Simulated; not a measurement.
HfN:

```
Hf N
1.0
     0.00000    2.25600    2.25600
     2.25600    0.00000    2.25600
     2.25600    2.25600    0.00000
Hf N
1 1
Direct
  0.00000 0.00000 0.00000
  0.50000 0.50000 0.50000
```

Base run:

* Program: an electronic-structure code
* Functional: PBEsol
* Potentials or basis: all-electron LAPW, scalar-relativistic
* Cutoff: 343 eV
* Density cutoff: 1373 eV
* Basis error allowed: 0.001 eV/atom
* k mesh: 10 × 10 × 10
* Occupations: fermi-dirac, width 0.05 eV
* Spin: no spin polarisation

Its results: pressure -1.9 GPa.

Question: After a change of settings the same cell gave: pressure 2.6 GPa. Which change was it?
A. potentials or basis from all-electron LAPW, scalar-relativistic to all-electron PAW datasets made for the crystal
B. functional from PBEsol to LDA
C. functional from PBEsol to RPBE; occupations from fermi-dirac, width 0.05 eV to gaussian, width 0.1 eV
D. functional from PBEsol to r2SCAN

Answer: D.

Not every run made on this cell is shown here.

Run times: 11 timed runs behind this (inputs of 2 atoms) took 4.3 to 18 s of wall time each (median 16 s), on one thread of various AMD EPYC, Arm Neoverse and Intel Xeon processors. The hosts were shared with other jobs. The program was a development build.
